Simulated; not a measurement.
Level of theory: DFT PBE, scalar-relativistic, plane waves, PAW. All cells share a 420 eV cutoff and Γ-centred k meshes spaced at most about 0.3 Å⁻¹ (2π included). No spin polarisation.

All energies are static (0 K, no zero-point motion).

Two relaxed structures of BaZnF₄:

1.

```
Ba Zn F
1.0
     5.96688    0.00000    0.00000
     0.00000    5.96688    0.00000
     0.00000    0.00000    5.76052
Ba Zn F
2 2 8
Direct
  0.50000 0.50000 0.00000
  0.00000 0.00000 0.00000
  0.00000 0.50000 0.50000
  0.50000 0.00000 0.50000
  0.66897 0.16897 0.26354
  0.33103 0.83103 0.26354
  0.16897 0.33103 0.73646
  0.83103 0.66897 0.73646
  0.33103 0.83103 0.73646
  0.66897 0.16897 0.73646
  0.83103 0.66897 0.26354
  0.16897 0.33103 0.26354
```

2.

```
Ba Zn F
1.0
     2.11462   -7.46502    0.00000
     2.11462    7.46502    0.00000
     0.00000    0.00000    5.95424
Ba Zn F
2 2 8
Direct
  0.65044 0.34956 0.04482
  0.34956 0.65044 0.54482
  0.08528 0.91472 0.50067
  0.91472 0.08528 0.00067
  0.19831 0.80169 0.30669
  0.80169 0.19831 0.80669
  0.16372 0.83628 0.77402
  0.83628 0.16372 0.27402
  0.03157 0.96843 0.16504
  0.96843 0.03157 0.66504
  0.57854 0.42146 0.47816
  0.42146 0.57854 0.97816
```

Question: Which is lower in energy, and by how much?

Answer: Cell 2 is lower, by 71 meV/atom. Cell 1 has space group P4/mbm (No. 127), 17.1 Å³/atom and a gap of 4.47 eV on its mesh; cell 2 has space group Cmc2_1 (No. 36), 15.7 Å³/atom and a gap of 4.59 eV. Counting F atoms around Ba and Zn (those within 1.25 times the shortest such distance or 1.15 times the sum of covalent radii), cell 1 has Ba 8, Zn 4 and cell 2 has Ba 9, Zn 6. The denser one is the lower, and pressure would at first widen the difference. In cell 1, around Ba lie 8 F at 2.69 Å; Zn has 4 F at 1.97 Å; F has 1 Zn at 1.97 Å and 2 Ba at 2.69 Å. In cell 2, Ba has 8 F at 2.67–2.85 Å, 1 F at 3.09 Å, 2 F at 3.44–3.54 Å and 2 Zn at 3.58 Å; Zn has 6 F at 2.00–2.15 Å and 2 Ba at 3.58 Å; around F on its first site lie 1 Zn at 2.04 Å, 1 F at 2.63 Å and 3 Ba at 2.67–2.72 Å; 3 more sites not described. Origin: cell 1, invented; cell 2, reached from a measured cell (COD), among other starts.

Kohn–Sham gaps at this level usually fall short of measured ones. Cells relaxed within their symmetry can be saddle points.
